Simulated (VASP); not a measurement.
Input of a VASP 6.6.1 run:

File INCAR:

```
SYSTEM = TiAu
PREC = Accurate
ENCUT = 520
EDIFF = 1E-6
ISMEAR = 0
SIGMA = 0.1
LREAL = .False.
LASPH = .True.
NELM = 100
ALGO = Normal
ISIF = 2
LWAVE = .False.
LCHARG = .False.
GGA = PS
NBANDS = 18
```

The input KPOINTS:

```
Automatic mesh
0
Gamma
  14 14 14
  0 0 0
```

POSCAR

```
TiAu
1.0
    3.2178355169      0.0000000000      0.0000000000
    0.0000000000      3.2178355169      0.0000000000
    0.0000000000      0.0000000000      3.2178355169
Ti Au
1 1
Direct
    0.5000000000      0.5000000000      0.5000000000
    0.0000000000      0.0000000000      0.0000000000
```

Potentials or basis: VASP PAW PBE potentials, release 64 (Ti_sv, Au).

Run with:

```bash
$ cat potpaw_PBE.64/Ti_sv/POTCAR potpaw_PBE.64/Au/POTCAR > POTCAR
$ mpirun -np 1 vasp_std > vasp.out
```

(1) Predict the band gap on the k mesh.

(2) Predict the pressure.

## Answers

(1) none (metal or under the smearing width).

(2) -0.2 GPa.

Caveat: the PAW data sets were made with another functional, which shifts forces and pressure a little.

The PBEsol single point behind this (2 atoms in its input) took 17 s of wall time on one MPI rank of Intel Xeon 6975P-C (Granite Rapids). The host was shared with other jobs.
